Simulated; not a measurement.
# CsBr: the effect of functional

Crystal: CsBr.

```
Cs Br
1.0
     4.32562    0.00000    0.00000
     0.00000    4.32562    0.00000
     0.00000    0.00000    4.32562
Cs Br
1 1
Direct
  0.00000 0.00000 0.00000
  0.50000 0.50000 0.50000
```

The cell comes from a database or a generator and needn't be the stable form of this composition.

Alike in all runs:

- Program: an electronic-structure code
- Task: band structure
- Potentials or basis: all-electron LAPW, scalar-relativistic
- Cutoff: 100 eV (chosen from the basis error)
- Basis error allowed: 0.001 eV/atom
- k mesh: 6 × 6 × 6
- Occupations: fermi-dirac, width 0.05 eV
- Spin: no spin polarisation

```tsv
functional	gap on the mesh (eV)	pressure (GPa)
PBEsol	4.23	-0.8
LDA	?	?
r2SCAN	5.18	0.0
```

Q: What does the run with functional LDA give?

A: gap on the mesh 4.03 eV; pressure -2.0 GPa.

Caveats: spin-orbit coupling is left out, which moves the levels of the heavy elements.

Wall time of the runs with 2 atoms in the input: PBEsol band structure, 6.5 s; LDA band structure, 10 s; r2SCAN band structure, 10 s. They ran on one thread of Intel Xeon at 2.7 GHz. Each time covers all that its run computed. The hosts were shared with other jobs. The program was a development build.
